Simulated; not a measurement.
**GaP: the effect of functional**

Crystal: GaP.

```
CELL_PARAMETERS angstrom
1.96858 1.13656 6.51544
-1.96858 1.13656 6.51544
0.00000 -2.27313 6.51544
ATOMIC_POSITIONS crystal
Ga 0.56463 0.56463 0.56463
Ga 0.43537 0.43537 0.43537
P 0.94261 0.94261 0.94261
P 0.05739 0.05739 0.05739
```

Measurements of this composition are mostly on another form, of space group No. 216.

The cell isn't the ideal one: volume scaled by 1.04.

Alike in all runs:

```yaml
Program: an electronic-structure code
Task: single point
Potentials_or_basis: all-electron LAPW, scalar-relativistic
Basis_error_allowed: 0.002 eV/atom
k_mesh: 8 × 8 × 8
Occupations: fermi-dirac, width 0.05 eV
Spin: no spin polarisation
```

**Question.** One run gave: gap on the mesh 0.71 eV; pressure -5.2 GPa; largest force 0.01 eV/Å. Which functional did it use?
A. PBEsol
B. r2SCAN
C. LDA

**Answer.** A.

```tsv
functional	cutoff	gap on the mesh (eV)	pressure (GPa)	largest force (eV/Å)
LDA	276 eV (chosen from the basis error)	0.68	-6.9	0.03
PBEsol	275 eV (chosen from the basis error)	0.71	-5.2	0.01
r2SCAN	275 eV (chosen from the basis error)	1.05	-4.9	0.04
```

A k mesh can miss the band edges.

Wall-clock times with 4 atoms in the input: LDA single point, 26 s; PBEsol single point, 33 s; r2SCAN single point, 36 s. They ran on 2 threads of AMD EPYC 7R43 (Zen 3). Each time covers all that its run computed. The hosts were shared, so the times are rough. The program was a development build.
